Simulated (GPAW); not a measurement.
NbB2:

```
Nb B
1.0
     3.08600    0.00000    0.00000
    -1.54300    2.67255    0.00000
     0.00000    0.00000    3.30600
Nb B
1 2
Direct
  0.00000 0.00000 0.00000
  0.66667 0.33333 0.50000
  0.33333 0.66667 0.50000
```

```yaml
Program: GPAW 26.7.0
Task: relaxation of cell and atoms
Functional: RPBE
Dispersion: D3(BJ)
Potentials_or_basis: the program's PAW data sets (release 1.2.1) made for this functional
Cutoff: 800 eV
Basis: pw
k_mesh: 10 × 10 × 8
Occupations: fermi-dirac, width 0.05 eV
Spin: no spin polarisation
```

At the start: pressure -33.2 GPa; volume 9.09 Å³/atom.

**Question.** How do energy, volume and symmetry change on relaxing?

**Answer.** Over 6 steps the energy falls by 104.1 meV/atom and the volume is 8.16 Å³/atom (-10.2 %); space group P6/mmm (No. 191, to 0.05 Å).

Step by step:
| step | energy change (eV) | largest force (eV/Å) | pressure (GPa) | volume (Å³) |
| --- | --- | --- | --- | --- |
| 1 | 0.0000 | 0.0000 | -33.25 | 27.27 |
| 2 | -0.1340 | 0.0000 | -26.22 | 26.54 |
| 3 | -0.3078 | 0.0000 | 3.40 | 24.28 |
| 4 | -0.3107 | 0.0000 | -0.21 | 24.51 |
| 5 | -0.3110 | 0.0000 | -0.17 | 24.50 |
| 6 | -0.3122 | 0.0000 | 0.02 | 24.48 |

Final structure:
```yaml
crystal:
  lattice:
    - [2.98795, 0.00000, 0.00000]
    - [-1.49398, 2.58764, 0.00000]
    - [0.00000, 0.00000, 3.16608]
  atoms:
    - { symbol: Nb, position: [0.00000, 0.00000, 0.00000] }
    - { symbol: B, position: [0.66667, 0.33333, 0.50000] }
    - { symbol: B, position: [0.33333, 0.66667, 0.50000] }
```

Caveat: the real-space grid changes only in steps as the cell moves; the volume moved by -10 % from the deposited cell, more than functionals usually miss; pairwise dispersion overbinds metals, which lowers pressure and volume.

Timing: the RPBE+D3(BJ) cell relaxation behind this (3 atoms in its input) took 2.8 min on one thread of Arm Neoverse V1. The host was shared with other jobs, which can slow a run.
